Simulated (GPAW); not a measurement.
# W (Im-3m) in GPAW: a series of runs

One crystal, W, is run at these levels: PW91, r2SCAN, PW91+D3(BJ); tasks: band structure, equation of state.

Program: GPAW 26.7.0. These are calculated values, not measurements. Logs are shortened: lines on timing, memory, paths and dates and some standing lists are left out, and cuts for length are marked. The log counts tension as positive stress, the text compression.

### 1 Starting point

The structure is cubic, space group Im-3m (No. 229). The conventional cell has a = 3.165 Å, b = 3.165 Å, c = 3.165 Å, α = 90.00°, β = 90.00°, γ = 90.00°. Around W (site symmetry m-3m) lie 8 W at 2.74 Å.

### 2 Band structure, PW91, spin-orbit coupling, no magnetisation

run.py

```python
import numpy as np
import spglib
from ase import Atoms
from ase.dft.bandgap import bandgap
from ase.io import read, write
from ase.units import GPa
from gpaw import GPAW, PW, setup_paths
from gpaw.spinorbit import soc_eigenstates

setup_paths.insert(0, '.')

atoms = read('W.cif')
cell, positions, numbers = spglib.find_primitive(
    (atoms.cell[:], atoms.get_scaled_positions(), atoms.numbers), symprec=1e-4)
atoms = Atoms(numbers, cell=cell, scaled_positions=positions, pbc=True)

calc = GPAW(mode=PW(600),
            xc='GGA_X_PW91+GGA_C_PW91',
            kpts={'size': (12, 12, 12), 'gamma': True},
            occupations={'name': 'fermi-dirac', 'width': 0.05},
            nbands=16,
            convergence={'density': 1e-05, 'energy': 1e-05},
            maxiter=150,
            txt='gpaw.txt')
atoms.calc = calc
energy = atoms.get_potential_energy()
forces = atoms.get_forces()
stress = atoms.get_stress()
calc.write('gs.gpw')
write('result.traj', atoms)
print(f'Energy: {energy:.6f} eV')
print('Forces (eV/A):')
print(forces.round(4))
print('Stress (GPa):', (stress / GPa).round(3))
print('Fermi level:', round(calc.get_fermi_level(), 4), 'eV')
print(f'Gap: {bandgap(calc)[0]:.4f} eV, direct: {bandgap(calc, direct=True)[0]:.4f} eV')

path = atoms.cell.bandpath('GHNGPH,PN', npoints=80, eps=1e-4)
bs_calc = calc.fixed_density(kpts=path, symmetry='off', nbands=24,
                             convergence={'bands': 'CBM+6.0', 'eigenstates': 1e-6}, txt='bands.txt')
bs = bs_calc.band_structure()
bs.write('bs.json')
print(f'Gap on the path: {bandgap(bs_calc)[0]:.4f} eV')

soc = soc_eigenstates(bs_calc, theta=90, phi=45)
np.savetxt('soc_bands.dat', soc.eigenvalues(), fmt='%.4f')
mesh = soc_eigenstates('gs.gpw', theta=90, phi=45)
np.savetxt('soc_mesh.dat', mesh.eigenvalues(), fmt='%.4f')
print('Fermi level with spin-orbit coupling:', round(mesh.fermi_level, 4), 'eV')
```

W.cif

```cif
data_W
_cell_length_a 3.16469000
_cell_length_b 3.16469000
_cell_length_c 3.16469000
_cell_angle_alpha 90.00000000
_cell_angle_beta 90.00000000
_cell_angle_gamma 90.00000000
_space_group_name_H-M_alt 'Im-3m'
_space_group_name_Hall '-I 4 2 3'
_space_group_IT_number 229
loop_
_space_group_symop_operation_xyz
'x,y,z'
'-x,-y,-z'
'-y,x,z'
'y,-x,-z'
'-x,-y,z'
'x,y,-z'
'y,-x,z'
'-y,x,-z'
'x,-y,-z'
'-x,y,z'
'-y,-x,-z'
'y,x,z'
'-x,y,-z'
'x,-y,z'
'y,x,-z'
'-y,-x,z'
'z,x,y'
'-z,-x,-y'
'z,-y,x'
'-z,y,-x'
'z,-x,-y'
'-z,x,y'
'z,y,-x'
'-z,-y,x'
'-z,x,-y'
'z,-x,y'
'-z,-y,-x'
'z,y,x'
'-z,-x,y'
'z,x,-y'
'-z,y,x'
'z,-y,-x'
'y,z,x'
'-y,-z,-x'
'x,z,-y'
'-x,-z,y'
'-y,z,-x'
'y,-z,x'
'-x,z,y'
'x,-z,-y'
'-y,-z,x'
'y,z,-x'
'-x,-z,-y'
'x,z,y'
'y,-z,-x'
'-y,z,x'
'x,-z,y'
'-x,z,-y'
'x+1/2,y+1/2,z+1/2'
'-x+1/2,-y+1/2,-z+1/2'
'-y+1/2,x+1/2,z+1/2'
'y+1/2,-x+1/2,-z+1/2'
'-x+1/2,-y+1/2,z+1/2'
'x+1/2,y+1/2,-z+1/2'
'y+1/2,-x+1/2,z+1/2'
'-y+1/2,x+1/2,-z+1/2'
'x+1/2,-y+1/2,-z+1/2'
'-x+1/2,y+1/2,z+1/2'
'-y+1/2,-x+1/2,-z+1/2'
'y+1/2,x+1/2,z+1/2'
'-x+1/2,y+1/2,-z+1/2'
'x+1/2,-y+1/2,z+1/2'
'y+1/2,x+1/2,-z+1/2'
'-y+1/2,-x+1/2,z+1/2'
'z+1/2,x+1/2,y+1/2'
'-z+1/2,-x+1/2,-y+1/2'
'z+1/2,-y+1/2,x+1/2'
'-z+1/2,y+1/2,-x+1/2'
'z+1/2,-x+1/2,-y+1/2'
'-z+1/2,x+1/2,y+1/2'
'z+1/2,y+1/2,-x+1/2'
'-z+1/2,-y+1/2,x+1/2'
'-z+1/2,x+1/2,-y+1/2'
'z+1/2,-x+1/2,y+1/2'
'-z+1/2,-y+1/2,-x+1/2'
'z+1/2,y+1/2,x+1/2'
'-z+1/2,-x+1/2,y+1/2'
'z+1/2,x+1/2,-y+1/2'
'-z+1/2,y+1/2,x+1/2'
'z+1/2,-y+1/2,-x+1/2'
'y+1/2,z+1/2,x+1/2'
'-y+1/2,-z+1/2,-x+1/2'
'x+1/2,z+1/2,-y+1/2'
'-x+1/2,-z+1/2,y+1/2'
'-y+1/2,z+1/2,-x+1/2'
'y+1/2,-z+1/2,x+1/2'
'-x+1/2,z+1/2,y+1/2'
'x+1/2,-z+1/2,-y+1/2'
'-y+1/2,-z+1/2,x+1/2'
'y+1/2,z+1/2,-x+1/2'
'-x+1/2,-z+1/2,-y+1/2'
'x+1/2,z+1/2,y+1/2'
'y+1/2,-z+1/2,-x+1/2'
'-y+1/2,z+1/2,x+1/2'
'x+1/2,-z+1/2,y+1/2'
'-x+1/2,z+1/2,-y+1/2'
loop_
_atom_site_label
_atom_site_type_symbol
_atom_site_symmetry_multiplicity
_atom_site_Wyckoff_symbol
_atom_site_fract_x
_atom_site_fract_y
_atom_site_fract_z
_atom_site_occupancy
W1 W 2 a 0.0000000000 0.0000000000 0.0000000000 1
```

Potentials or basis: PAW data sets generated in the run's folder for this functional, pw.

Started as:

```
gpaw-setup -f GGA_X_PW91+GGA_C_PW91 W
OMP_NUM_THREADS=1 python run.py
```

gpaw.txt:

```text
__  _  _
 | _ |_)|_||  |
 |__||  | ||/\| - 26.7.0

Input parameters:
  mode=PW(ecut=600.0),
  convergence={'density': 1e-05, 'energy': 1e-05},
  kpts=MonkhorstPack(size=(12, 12, 12), gamma=True),
  maxiter=150,
  nbands=16,
  occupations=Occupations(name='fermi-dirac', width=0.05),
  xc=XC(name='GGA_X_PW91+GGA_C_PW91')

Diagonalizing LCAO Hamiltonian
Converting LCAO to pw mode

       W

Atoms  # Å, Bohr magnetons
|   | symbol |        x |        y |        z |    initial magnetic moments |
|---|--------|----------|----------|----------|-----------------------------|
| 0 |      W | 0.000000 | 0.000000 | 0.000000 | ( 0.0000,  0.0000,  0.0000) |

Unit cell  # Å
| periodic |         x |         y |         z |  lengths |     angles |
|----------|-----------|-----------|-----------|----------|------------|
|      yes | -1.582345 |  1.582345 |  1.582345 | 2.740702 | 109.471221 |
|      yes |  1.582345 | -1.582345 |  1.582345 | 2.740702 | 109.471221 |
|      yes |  1.582345 |  1.582345 | -1.582345 | 2.740702 | 109.471221 |

Number of symmetries: 48
Symmetry operations  # r_c * U_cc + t_c -> r_c
|    | kind |            matrix            |
|----|------|------------------------------|
|  0 |  σ   |  1, 1, 1,  0, 0,-1,  0,-1, 0 |
|  1 |  C4  |  1, 1, 1,  0, 0,-1, -1, 0, 0 |
|  2 |  C2  |  1, 1, 1,  0,-1, 0,  0, 0,-1 |
|  3 |  S6  |  1, 1, 1,  0,-1, 0, -1, 0, 0 |
|  4 |  S6  |  1, 1, 1, -1, 0, 0,  0, 0,-1 |
|  5 |  C4  |  1, 1, 1, -1, 0, 0,  0,-1, 0 |
|  6 |  E   |  1, 0, 0,  0, 1, 0,  0, 0, 1 |
|  7 |  σ   |  1, 0, 0,  0, 1, 0, -1,-1,-1 |
|  8 |  σ   |  1, 0, 0,  0, 0, 1,  0, 1, 0 |
|  9 |  C3  |  1, 0, 0,  0, 0, 1, -1,-1,-1 |
| 10 |  C3  |  1, 0, 0, -1,-1,-1,  0, 1, 0 |
| 11 |  σ   |  1, 0, 0, -1,-1,-1,  0, 0, 1 |
| 12 |  σ   |  0, 1, 0,  1, 0, 0,  0, 0, 1 |
| 13 |  C2  |  0, 1, 0,  1, 0, 0, -1,-1,-1 |
| 14 |  C3  |  0, 1, 0,  0, 0, 1,  1, 0, 0 |
| 15 |  S4  |  0, 1, 0,  0, 0, 1, -1,-1,-1 |
| 16 |  S4  |  0, 1, 0, -1,-1,-1,  1, 0, 0 |
| 17 |  C3  |  0, 1, 0, -1,-1,-1,  0, 0, 1 |
| 18 |  C3  |  0, 0, 1,  1, 0, 0,  0, 1, 0 |
| 19 |  S4  |  0, 0, 1,  1, 0, 0, -1,-1,-1 |
| 20 |  σ   |  0, 0, 1,  0, 1, 0,  1, 0, 0 |
| 21 |  C3  |  0, 0, 1,  0, 1, 0, -1,-1,-1 |
| 22 |  C2  |  0, 0, 1, -1,-1,-1,  1, 0, 0 |
| 23 |  S4  |  0, 0, 1, -1,-1,-1,  0, 1, 0 |
| 24 |  C4  |  0, 0,-1,  1, 1, 1,  0,-1, 0 |
| 25 |  σ   |  0, 0,-1,  1, 1, 1, -1, 0, 0 |
| 26 |  S6  |  0, 0,-1,  0,-1, 0,  1, 1, 1 |
| 27 |  C2  |  0, 0,-1,  0,-1, 0, -1, 0, 0 |
| 28 |  C4  |  0, 0,-1, -1, 0, 0,  1, 1, 1 |
| 29 |  S6  |  0, 0,-1, -1, 0, 0,  0,-1, 0 |
| 30 |  S6  |  0,-1, 0,  1, 1, 1,  0, 0,-1 |
| 31 |  C4  |  0,-1, 0,  1, 1, 1, -1, 0, 0 |
| 32 |  C4  |  0,-1, 0,  0, 0,-1,  1, 1, 1 |
| 33 |  S6  |  0,-1, 0,  0, 0,-1, -1, 0, 0 |
| 34 |  σ   |  0,-1, 0, -1, 0, 0,  1, 1, 1 |
| 35 |  C2  |  0,-1, 0, -1, 0, 0,  0, 0,-1 |
| 36 |  C2  | -1, 0, 0,  1, 1, 1,  0, 0,-1 |
| 37 |  S6  | -1, 0, 0,  1, 1, 1,  0,-1, 0 |
| 38 |  S6  | -1, 0, 0,  0, 0,-1,  1, 1, 1 |
| 39 |  C2  | -1, 0, 0,  0, 0,-1,  0,-1, 0 |
| 40 |  C2  | -1, 0, 0,  0,-1, 0,  1, 1, 1 |
| 41 |  i   | -1, 0, 0,  0,-1, 0,  0, 0,-1 |
| 42 |  S4  | -1,-1,-1,  1, 0, 0,  0, 1, 0 |
| 43 |  C3  | -1,-1,-1,  1, 0, 0,  0, 0, 1 |
| 44 |  C3  | -1,-1,-1,  0, 1, 0,  1, 0, 0 |
| 45 |  σ   | -1,-1,-1,  0, 1, 0,  0, 0, 1 |
| 46 |  S4  | -1,-1,-1,  0, 0, 1,  1, 0, 0 |
| 47 |  C2  | -1,-1,-1,  0, 0, 1,  0, 1, 0 |

BZ-sampling:
  Number of BZ points: 1728
  Number of IBZ points: 72

  Monkhorst-Pack size: [12, 12, 12]
  Monkhorst-Pack shift: [0.041666666666666664, 0.041666666666666664, 0.041666666666666664]

K-points  # in reciprocal-cell coordinates
|     |                                coordinates |     weight |
|-----|--------------------------------------------|------------|
|   0 | ( -0.00000000,  -0.00000000,  -0.00000000) | 0.00057870 |
|   1 | (  0.08333333,  -0.00000000,  -0.00000000) | 0.00694444 |
|   2 | (  0.08333333,   0.08333333,  -0.08333333) | 0.00347222 |
|   3 | (  0.16666667,  -0.00000000,  -0.08333333) | 0.01388889 |
|   4 | (  0.16666667,  -0.00000000,  -0.00000000) | 0.00694444 |
|   5 | (  0.16666667,   0.08333333,  -0.08333333) | 0.01388889 |
|   6 | (  0.16666667,   0.16666667,  -0.16666667) | 0.00347222 |
|   7 | (  0.25000000,  -0.08333333,  -0.08333333) | 0.00462963 |
|   8 | (  0.25000000,  -0.00000000,  -0.08333333) | 0.02777778 |
|   9 | (  0.25000000,  -0.00000000,  -0.00000000) | 0.00694444 |
| ... |                                            |            |
|  71 | (  0.50000000,   0.50000000,   0.50000000) | 0.00057870 |

Plane wave coefficients: 543
Cutoff: 600.0 eV

Spin-components: 1 (collinear spins)
Bands:           16
Projectors:      6
Spin-degeneracy: 2
Datatype:        complex128

Parallelization:
  kpt:    1
  domain: 1
  band:   1

Density:
  Valence electrons: 14.0
  Components: 1
  Grid points: [16 16 16]
  Charge: 0.0  # |e|

Potential:
  Grid points: [16 16 16]

species:
  W:
    name:    Tungsten
    Z:       74.0
    valence: 14
    core:    60
    charge:  0.0  # [|e|]
    compensation charges:
      type: gauss
      rc: 0.40  # [Å]
      lmax: 2
    cutoffs:
      filter: 2.36  # [Å]
      core: 3.02  # [Å]
    projectors
    | kind |    occ | energy [eV] | rcut [Å] |
    |------|--------|-------------|----------|
    |   5s |  2.000 |     -78.900 |    1.344 |
    |   6s |  2.000 |      -5.751 |    1.344 |
    |   5p |  6.000 |     -43.288 |    1.355 |
    |   6p |  0.000 |      -1.418 |    1.355 |
    |   5d |  4.000 |      -4.549 |    1.228 |
    |    d |        |      22.662 |    1.228 |

    Using partial waves for W as LCAO basis

Reference energy: -438816.032298  # eV

eigensolver:
  PPCG
  Converge bands: occupied
  niter=2

density mixing:
  MSR1-Mixer
  Pratt-step length: 0.05
  Maximum mixing coefficient: 0.75
  Old densities: 10
  SVD Regularization: 0.005
  Good broyden scale: 1.0
  Trust region scale: 1.0
  Backstep threshold: 4.0
  History deletion threshold: 6.0
  Fourier metric: weight=20.0, sigma=0.015

occupation numbers:
  Fermi-Dirac:
    width: 0.0500  # eV

poisson solver:
  ecut: 4800.0  # eV

xc functional:
  name: GGA_X_PW91+GGA_C_PW91 with 2 nearest neighbor stencil

convergence criteria:
- Maximum integral of absolute [dens]ity change: 1e-05 electrons / valence electron
- Maximum [total energy] change in last 3 cyles: 1e-05 eV / valence electron
- Maximum integral of absolute [eigenst]ate change: 4e-08 eV^2 / valence electron
maximum number of iterations: 150

SCF iterations
|iter     | |      energy | eigst |  dens |
|---------|-|-------------|-------|-------|
|iter:   1| |  -11.729220 | -0.16 |       |
|iter:   2| |  -11.693111 | -3.30 | -1.24 |
|iter:   3| |  -11.512681 | -2.21 | -1.27 |
|iter:   4| |  -11.515815 | -3.83 | -1.96 |
|iter:   5| |  -11.516931 | -4.68 | -2.32 |
|iter:   6| |  -11.516931 | -6.74 | -3.79 |
|iter:   7| |  -11.516931c| -7.93c| -4.20 |
|iter:   8| |  -11.516931c| -8.71c| -5.13c|

Converged in 8 steps
Energy contributions relative to reference atoms: (reference = -438816.032298)

Energy contributions:
  Kinetic:           8.119234
  Coulomb:          -9.653928
  Zero:             -0.017003
  External:          0.000000
  Xc:               -9.962661
  Entropy:          -0.005144
  Spinorbit:         0.000000
  ----------------------------
  Free energy:     -11.519503
  Extrapolated:    -11.516931

dipole moment: (-5.904641, -5.904641, -5.904641)  # |e|*Ang

Fermi level: 14.511
Eigenvalues  # (at kpt = [-0.000, -0.000, -0.000])
| band index |      eig [eV] | occ [0-2] |
|------------|---------------|-----------|
|          0 |       -59.403 |     2.000 |
|          1 |       -23.226 |     2.000 |
|          2 |       -23.226 |     2.000 |
|          3 |       -23.226 |     2.000 |
|          4 |         5.040 |     2.000 |
|          5 |        13.342 |     2.000 |
[... 8 lines left out ...]
|         14 |        41.459 |     0.000 |
|         15 |        44.539 |     0.000 |

No gap
No difference between direct/indirect transitions

Forces  # eV/Ang
|       x |       y |        z |
|---------|---------|----------|
| 0.00000 | 0.00000 | -0.00000 |  # W    0

Stress tensor  # eV/Ang^3
|         x |         y |         z |
|-----------|-----------|-----------|
| -0.033490 |  0.000000 |  0.000000 |
|  0.000000 | -0.033490 | -0.000000 |
|  0.000000 | -0.000000 | -0.033490 |

# Writing to gs.gpw (mode='')
```

Wall time 23 s (1 thread of Arm Neoverse V1, shared host); peak memory 0.25 GiB.

What came out:

```yaml
Free_energy: -11.5195 eV
Pressure: 5.4 GPa
Band_gap_along_the_path: none (metal or under the smearing width)
```

Levels at the corners of the path, in eV from the Fermi level:
```
point  band 10  band 11  band 12  band 13  band 14  band 15  band 16  band 17  band 18  band 19
    Γ    -9.54    -1.45    -1.45    -1.45    -1.45    -0.92    -0.92     2.28     2.28     2.28
    H    -5.81    -5.81    -5.81     4.88     4.88     4.88     4.88     5.66     5.66     6.47
    N    -6.23    -3.58    -3.58     0.83     0.83     2.09     2.10     3.10     3.10     6.16
    Γ    -9.54    -1.45    -1.45    -1.45    -1.45    -0.92    -0.92     2.28     2.28     2.28
    P    -3.43    -2.66    -2.66    -2.66    -2.66     3.27     3.27     3.27     3.27     6.69
    H    -5.81    -5.81    -5.81     4.88     4.88     4.88     4.88     5.66     5.66     6.47
    P    -3.43    -2.66    -2.66    -2.66    -2.66     3.27     3.27     3.27     3.27     6.69
    N    -6.23    -3.58    -3.58     0.83     0.83     2.09     2.10     3.10     3.10     6.16
```

Caveat: spin-orbit coupling was added after a scalar SCF, so levels and gaps hold it while energy, forces, pressure and moments don't; this program's spin-orbit splittings come out too wide for heavy elements.

### 3 Equation of state, r2SCAN

run.py

```python
from ase.eos import EquationOfState
from ase.io import Trajectory, read
from ase.units import GPa
from gpaw import GPAW, PW

atoms = read('W.xyz')

traj = Trajectory('eos.traj', 'w')
volumes, energies = [], []
for x in [0.94, 0.96, 0.98, 1.0, 1.02, 1.04, 1.06]:
    a = atoms.copy()
    a.set_cell(atoms.cell * x**(1 / 3), scale_atoms=True)
    calc = GPAW(mode=PW(600),
                xc='MGGA_X_R2SCAN+MGGA_C_R2SCAN',
                kpts={'size': (12, 12, 12), 'gamma': True},
                occupations={'name': 'fermi-dirac', 'width': 0.05},
                nbands=16,
                convergence={'density': 1e-05, 'energy': 1e-05},
                maxiter=150,
                txt=f'eos-{x:.2f}.txt')
    a.calc = calc
    energies.append(a.get_potential_energy(force_consistent=True))
    volumes.append(a.get_volume())
    p = -a.get_stress()[:3].mean() / GPa
    calc.write(f'eos-{x:.2f}.gpw')
    traj.write(a)
    print(f'{x:.2f} {volumes[-1]:10.4f} A^3 {energies[-1]:14.6f} eV {p:9.3f} GPa', flush=True)

v0, e0, B = EquationOfState(volumes, energies, eos='birchmurnaghan').fit()
print(f'V0 = {v0:.4f} A^3, E0 = {e0:.6f} eV, B0 = {B / GPa:.2f} GPa')
```

W.xyz

```xyz
1
Lattice="-1.5823450000 1.5823450000 1.5823450000 1.5823450000 -1.5823450000 1.5823450000 1.5823450000 1.5823450000 -1.5823450000" Properties=species:S:1:pos:R:3 pbc="T T T"
W      0.0000000000      0.0000000000      0.0000000000
```

Potentials or basis: GPAW PAW data sets (gpaw-data 1.2.1), pw.

Started as:

```
OMP_NUM_THREADS=1 python run.py
```

Wall time 3.1 min (1 thread of Arm Neoverse V1, shared host); peak memory 0.75 GiB.

Results (log left out):

```
Equilibrium volume : 15.99 Å³/atom (rough: see the caveat)
Bulk modulus       : 312 GPa (rough)
```

Energy against volume, from the lowest point:
```tsv
volume (Å³/atom)	energy (meV/atom)
14.897	79.64
15.214	38.32
15.531	12.20
15.848	0.00
16.165	0.56
16.482	12.78
16.798	35.60
```

Caveat: the PAW data sets were made with another functional, which shifts forces and pressure a little.

### 4 Band structure, r2SCAN, spin-orbit coupling, no magnetisation

run.py

```python
import numpy as np
from ase.dft.bandgap import bandgap
from ase.io import read, write
from ase.units import GPa
from gpaw import GPAW, PW
from gpaw.spinorbit import soc_eigenstates

atoms = read('W.cif')

calc = GPAW(mode=PW(600),
            xc='MGGA_X_R2SCAN+MGGA_C_R2SCAN',
            kpts={'size': (12, 12, 12), 'gamma': True},
            occupations={'name': 'fermi-dirac', 'width': 0.05},
            nbands=16,
            convergence={'density': 1e-05, 'energy': 1e-05},
            maxiter=150,
            txt='gpaw.txt')
atoms.calc = calc
energy = atoms.get_potential_energy()
forces = atoms.get_forces()
stress = atoms.get_stress()
calc.write('gs.gpw')
write('result.traj', atoms)
print(f'Energy: {energy:.6f} eV')
print('Forces (eV/A):')
print(forces.round(4))
print('Stress (GPa):', (stress / GPa).round(3))
print('Fermi level:', round(calc.get_fermi_level(), 4), 'eV')
print(f'Gap: {bandgap(calc)[0]:.4f} eV, direct: {bandgap(calc, direct=True)[0]:.4f} eV')

path = atoms.cell.bandpath('GHNGPH,PN', npoints=60, eps=1e-4)
bs_calc = calc.fixed_density(kpts=path, symmetry='off', nbands=24,
                             convergence={'bands': 'CBM+6.0', 'eigenstates': 1e-6}, txt='bands.txt')
bs = bs_calc.band_structure()
bs.write('bs.json')
print(f'Gap on the path: {bandgap(bs_calc)[0]:.4f} eV')

soc = soc_eigenstates(bs_calc, theta=90, phi=0, ignore_xc_potential=True)
np.savetxt('soc_bands.dat', soc.eigenvalues(), fmt='%.4f')
mesh = soc_eigenstates('gs.gpw', theta=90, phi=0, ignore_xc_potential=True)
np.savetxt('soc_mesh.dat', mesh.eigenvalues(), fmt='%.4f')
print('Fermi level with spin-orbit coupling:', round(mesh.fermi_level, 4), 'eV')
```

W.cif

```cif
data_W
_cell_length_a 2.74070194
_cell_length_b 2.74070194
_cell_length_c 2.74070194
_cell_angle_alpha 109.47122063
_cell_angle_beta 109.47122063
_cell_angle_gamma 109.47122063
_space_group_name_H-M_alt 'P1'
_space_group_name_Hall 'P 1'
_space_group_IT_number 1
loop_
_space_group_symop_operation_xyz
'x,y,z'
loop_
_atom_site_label
_atom_site_type_symbol
_atom_site_symmetry_multiplicity
_atom_site_Wyckoff_symbol
_atom_site_fract_x
_atom_site_fract_y
_atom_site_fract_z
_atom_site_occupancy
W1 W 1 a 0.0000000000 0.0000000000 0.0000000000 1
```

Started as:

```
OMP_NUM_THREADS=1 python run.py
```

It took 41 s on 1 thread of Arm Neoverse V1, shared host; peak memory 0.34 GiB.

It converged, with:

```
Free energy             : -25.3483 eV
Pressure                : 2.8 GPa
Band gap along the path : none (metal or under the smearing width)
```

Levels at the corners of the path, in eV from the Fermi level:
| point | band 12 | band 13 | band 14 | band 15 | band 16 | band 17 |
| --- | --- | --- | --- | --- | --- | --- |
| Γ | -1.44 | -1.43 | -1.43 | -0.90 | -0.90 | 2.68 |
| H | -5.92 | 5.12 | 5.12 | 5.12 | 5.12 | 5.91 |
| N | -3.70 | 0.71 | 0.71 | 2.43 | 2.43 | 3.51 |
| Γ | -1.44 | -1.43 | -1.43 | -0.90 | -0.90 | 2.68 |
| P | -2.82 | -2.82 | -2.82 | 3.69 | 3.69 | 3.69 |
| H | -5.92 | 5.12 | 5.12 | 5.12 | 5.12 | 5.91 |
| P | -2.82 | -2.82 | -2.82 | 3.69 | 3.69 | 3.69 |
| N | -3.70 | 0.71 | 0.71 | 2.43 | 2.43 | 3.51 |

Caveat: spin-orbit coupling was added after a scalar SCF, so levels and gaps hold it while energy, forces, pressure and moments don't; this program's spin-orbit splittings come out too wide for heavy elements; the PAW data sets were made with another functional, which shifts forces and pressure a little.

(Part 1 of 2 ends here.)
